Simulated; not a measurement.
# YGeAu, a database entry at a rescaled volume

```yaml
crystal:
  lattice:
    - [2.23541, 3.87183, 0.00000]
    - [-2.23541, 3.87183, 0.00000]
    - [0.00000, 0.00000, 7.40938]
  atoms:
    - { symbol: Ge, position: [0.33330, 0.33340, 0.82500] }
    - { symbol: Ge, position: [0.66660, 0.66670, 0.32500] }
    - { symbol: Au, position: [0.33330, 0.33340, 0.25000] }
    - { symbol: Au, position: [0.66660, 0.66670, 0.75000] }
    - { symbol: Y, position: [0.00000, 0.00000, 0.03410] }
    - { symbol: Y, position: [0.00000, 0.00000, 0.53410] }
```

Level: PBE, no spin polarisation; 420 eV; 9×9×5 Γ-centred mesh; fermi-dirac occupations (width 0.1 eV); the program, fixed geometry.

Task: What do density and ELF say about some of the short contacts?

Result: Ge–Au at 2.64 Å: least valence density 0.39 e/Å³ and ELF 0.41 there. Ge–Y at 3.01 Å: least valence density 0.17 e/Å³ and ELF 0.15 there. Au–Y at 3.04 Å: least valence density 0.20 e/Å³ and ELF 0.15 there. Both are smooth PAW fields, read partly inside the augmentation spheres.

Task: Is the cell too large or too small?

Result: The pressure is -0.5 GPa (compression positive), so with the atoms held at these fractions the cell would first shrink.

Task: Is it stable against the elements?

Result: -0.85 eV an atom against the elements' usual phases (free molecules for gases, crystals otherwise, with no correction for O₂ or N₂), so it is bound against them; other compounds may still compete. Relaxing would lower it.

Task: How is the charge shared?

Result: Bader charges in e: Y +1.67, Ge -0.48, Au -1.20. In the mean Y gives up most and Au takes most.

Task: What happens at the Fermi level?

Result: It is a metal, with about 0.47 states/eV a cell as the mean within 0.25 eV of the Fermi level, mostly Y d (54 %) and Ge p (21 %).

Origin: a database entry at a rescaled volume.

The run behind this (6 atoms in its input) took 82 s on one thread (processor not recorded). The program was a development build.
